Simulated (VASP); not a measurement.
Input of a VASP 6.6.1 run:

The input INCAR:

```
SYSTEM = InTe
PREC = Accurate ; ENCUT = 600
EDIFF = 1E-6 ; ISMEAR = -1
SIGMA = 0.05 ; LREAL = .FALSE.
LASPH = .TRUE. ; NELM = 80
ALGO = Fast ; ISIF = 3
LWAVE = .FALSE. ; LCHARG = .FALSE.
GGA = MK ; LUSE_VDW = .TRUE.
AGGAC = 0.0 ; PARAM1 = 0.1234
PARAM2 = 0.711357 ; ZAB_VDW = -1.8867
IBRION = 2 ; NSW = 40
EDIFFG = -0.01
```

The input KPOINTS:

```
Automatic mesh
0
G
  8 8 8
  0 0 0
```

POSCAR

```
InTe
1.0
    0.0000000000      3.0800000000      3.0800000000
    3.0800000000      0.0000000000      3.0800000000
    3.0800000000      3.0800000000      0.0000000000
Te In
1 1
Direct
    0.5000000000      0.5000000000      0.5000000000
    0.0000000000      0.0000000000      0.0000000000
```

Potentials or basis: VASP PAW PBE potentials, release 64 (Te, In_d).

Run with:

```bash
$ cat potpaw_PBE.64/Te/POTCAR potpaw_PBE.64/In_d/POTCAR > POTCAR
$ mpirun -np 1 vasp_std > vasp.out
```

Q: Predict the band gap on the k mesh.

A: None (metal or under the smearing width).

Q: Estimate the space group after relaxing (to 0.05 Å).

A: Fm-3m (No. 225).

The path:
```
step  energy change (eV)  largest force (eV/Å)  pressure (GPa)  volume (Å³)
   1              0.0000                0.0000            2.35        58.44
   2             -0.0141                0.0000           -0.72        62.13
   3             -0.0164                0.0000           -0.07        60.95
   4             -0.0163                0.0000            0.16        60.87
   5             -0.0164                0.0000            0.13        60.89
   6             -0.0164                0.0000            0.10        60.94
   7             -0.0164                0.0000            0.11        60.94
   8             -0.0164                0.0000            0.08        60.95
   9             -0.0164                0.0000            0.07        60.97
  10             -0.0164                0.0000            0.05        61.01
```

Caveat: the PAW data sets were made with another functional, which shifts forces and pressure a little. Zero-point motion and thermal expansion aren't in these numbers.

Cost: the rev-vdW-DF2 cell relaxation behind this (2 atoms in its input) took 5 min (wall time) on one MPI rank of AMD EPYC 9R45 (Zen 5). The host was shared with other jobs, which can slow a run.
